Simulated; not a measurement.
The system is InGaAs2.

```
CELL_PARAMETERS angstrom
2.11442 1.22076 6.90051
-2.11442 1.22076 6.90051
0.00000 -2.44152 6.90051
ATOMIC_POSITIONS crystal
In 0.62486 0.62486 0.62486
As 0.49560 0.49560 0.49560
As 0.00475 0.00475 0.00475
Ga 0.12479 0.12479 0.12479
```

The cell comes from a database or a generator and needn't be the stable form of this composition.

Base run:

| Quantity | Value |
| --- | --- |
| Program | unnamed code |
| Functional | r2SCAN |
| Potentials or basis | built-in PAW |
| Cutoff | 500 eV (not typed: the program's choice for these potentials) |
| k mesh | 7 × 7 × 7 |
| Occupations | fermi-dirac, width 0.05 eV |
| Spin | no spin polarisation |

Its results: band gap on the k mesh none (metal or under the smearing width); pressure -2.4 GPa; largest force 0.068 eV/Å.

Q: The run is repeated on the same cell with these changes: functional from r2SCAN to LDA; cutoff from 500 eV (not typed: the program's choice for these potentials) to 420 eV (not typed: the program's choice for these potentials). What comes out?

A: Band gap on the k mesh none (metal or under the smearing width); pressure -4.3 GPa; largest force 0.024 eV/Å.

Caveats: spin-orbit coupling is left out, which moves the levels of the heavy elements; the PAW data sets come from PBE, with cores solved anew for the run's functional, which leaves a small shift of forces and pressure.

Wall time of the runs with 4 atoms in the input: LDA band structure, 23 s; r2SCAN band structure, 38 s. They ran on 2 threads of Intel Xeon Platinum 8259CL (Skylake/Cascade Lake). Launch command: `dft run input.yaml --threads 2 --pin off --max-ram 5632MiB --backend cpu --events-out ev --progress --plain --runs-dir out`. The times give a sense of scale, and aren't a controlled comparison. The hosts were shared, and the program was a development build.
